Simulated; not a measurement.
Input and command of a calculation (plane waves; scalar-relativistic PAW potentials unless the input names others):

```yaml
crystal:
  lattice:
    - [3.7846846186, 0.0, 0.0]
    - [-1.8923423093, 3.277633025, 0.0]
    - [0.0, 0.0, 12.392692267]
  atoms:
    - { symbol: Zn, position: [0.0, 0.0, 0.0001423162] }
    - { symbol: Zn, position: [0.0, 0.0, 0.5001423162] }
    - { symbol: Zn, position: [0.3333333333, 0.6666666667, 0.2500677721] }
    - { symbol: Zn, position: [0.6666666667, 0.3333333333, 0.7500677721] }
    - { symbol: S, position: [0.0, 0.0, 0.1872166306] }
    - { symbol: S, position: [0.0, 0.0, 0.6872166306] }
    - { symbol: S, position: [0.3333333333, 0.6666666667, 0.437573281] }
    - { symbol: S, position: [0.6666666667, 0.3333333333, 0.937573281] }
basis:
  ecutwfc: 420
kpoints:
  mp_grid: { grid: [12, 12, 4] }
hamiltonian:
  xc: pbesol
  pseudopotentials: { kind: nc }
scf:
  occupations: { method: gaussian, width: 0.05 }
  max_iter: 75
output:
  forces: true
  eigenvalues: true
  stress: true
magnetization:
  spin_polarized: true
  spin_orbit: true
```

```bash
dft run input.yaml --threads 2 --pin off --max-ram 5120MiB --backend cpu --events-out ev --progress --plain --runs-dir out
```

Task: What is wrong with this input?

Result: The program refuses it, because of spin-orbit coupling on scalar files and without noncollinear: true (magnetization: not typed → {"spin_polarized": true, "spin_orbit": true}; hamiltonian.pseudopotentials: not typed → {"kind": "nc"}). Without those keys it is accepted.

Abridged log:
```
Error: 2 input errors — fix all and re-run
  1. inconsistent input (magnetization.spin_orbit, magnetization.noncollinear): true requires noncollinear: true — spin–orbit coupling acts on 2-spinor wavefunctions; set both flags
  2. inconsistent input (magnetization.spin_orbit, hamiltonian.pseudopotentials.kind): true requires a fully-relativistic hamiltonian.pseudopotentials.kind (nc_fr or paw_fr), or kind: all_electron without datasets and paw, which then solves Dirac's equation on LAPW. paw_fr resolves this project's PAW files (source: dft) by j as it reads them
```